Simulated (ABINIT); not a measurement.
Here is an ABINIT 10.8.3 (patched build) calculation.

Contents of run.abi:

```
# Pseudopotentials
pp_dirpath "./"
pseudos "Pt.GGA_PBE-JTH.xml, Mo.GGA_PBE-JTH.xml"

# Structure
acell 5.3318145023 5.3318145022 8.5549564621
rprim
     1.0000000000     0.0000000000     0.0000000000
    -0.5000000000     0.8660254038     0.0000000000
     0.0000000000     0.0000000000     1.0000000000
ntypat 2
znucl 78 42
natom 2
typat 1 2
xred
     0.3333333333     0.6666666667     0.5000000000
     0.6666666667     0.3333333333     0.0000000000
chkprim 0
chksymtnons 0
tolsym 1.0e-6

# Plane-wave basis
ecut 517.016339 eV
pawecutdg 38.0
pawxcdev 0
pawovlp -1

# k points
kptopt 1
ngkpt 11 11 6
nshiftk 1
shiftk 0.0 0.0 0.0

# Exchange and correlation
ixc -106131

# Bands and occupations
nband 16
occopt 3
tsmear 0.05 eV

# SCF cycle
nstep 100
tolvrs 1.0e-9

# Output
iomode 3
prtwf 0
prtden 0
prteig 0
prtebands 0
enunit 2

# Relaxation
ionmov 2
ntime 60
tolmxf 5.0e-5
optcell 2
dilatmx 1.08
ecutsm 0.5
```

Potentials or basis: JTH PAW PBE v2.0.

The run is started by

```console
$ abinit run.abi > log 2>&1
```

Q: Estimate the relaxed cell.

A: a = 2.861 Å, b = 2.861 Å, c = 4.596 Å, α = 90.00°, β = 90.00°, γ = 120.00°.

Q: Predict the space group after relaxing (to 0.05 Å).

A: P-6m2 (No. 187).

Final structure:
```yaml
crystal:
  lattice:
    - [2.86120, 0.00000, 0.00000]
    - [-1.43060, 2.47787, 0.00000]
    - [0.00000, 0.00000, 4.59616]
  atoms:
    - { symbol: Pt, position: [0.33333, 0.66667, 0.50000] }
    - { symbol: Mo, position: [0.66667, 0.33333, 0.00000] }
```

 Spin-orbit coupling is left out, which matters for the levels of Pt.

The BLYP cell relaxation behind this (2 atoms in its input) took 3.2 min on one thread of Arm Neoverse V2. The host was shared with other jobs, which can slow a run.
